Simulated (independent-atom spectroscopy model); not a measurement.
## Photoelectron survey of Sn₂OF₂

Material: Sn₂OF₂, density 5.129 g/cm³ (from a cell in the Crystallography Open Database). Simulated survey. Each area is atoms × Dirac-Hartree-Slater cross section × dipole angular factor (unpolarised light) × TPP-2M mean free path, with flat transmission and tabulated elemental binding energies, so there are no chemical shifts. The TPP-2M gap parameter is set to 0, which shortens the paths if the solid is an insulator. At this photon energy non-dipole terms are ignored and TPP-2M is extrapolated. Listed are full shells bound by more than 14 eV, with kinetic energy above 150 eV and area above 1 % of the strongest (a doublet is listed only if both partners pass the cuts on binding and kinetic energy, and then whole if its stronger partner passes 1 %); Auger lines and the 2s levels of N, O and F are left out, and shallow levels are bands in real solids.

Conditions: photon energy 5414.7 eV, 54.7° between source and analyser.

Peaks as binding energy (eV) (assignment, relative intensity): 23.9 (Sn 4d5/2, 2.0), 24.9 (Sn 4d3/2, 1.5), 83.6 (Sn 4p, 10.9), 137.1 (Sn 4s, 4.8), 484.9 (Sn 3d5/2, 14.5), 493.2 (Sn 3d3/2, 10.3), 532.0 (O 1s, 2.2), 685.4 (F 1s, 6.9), 714.6 (Sn 3p3/2, 35.7), 756.5 (Sn 3p1/2, 19.7), 884.7 (Sn 3s, 20.4), 3929.0 (Sn 2p3/2, 100.0), 4156.0 (Sn 2p1/2, 49.1), 4465.0 (Sn 2s, 26.7).
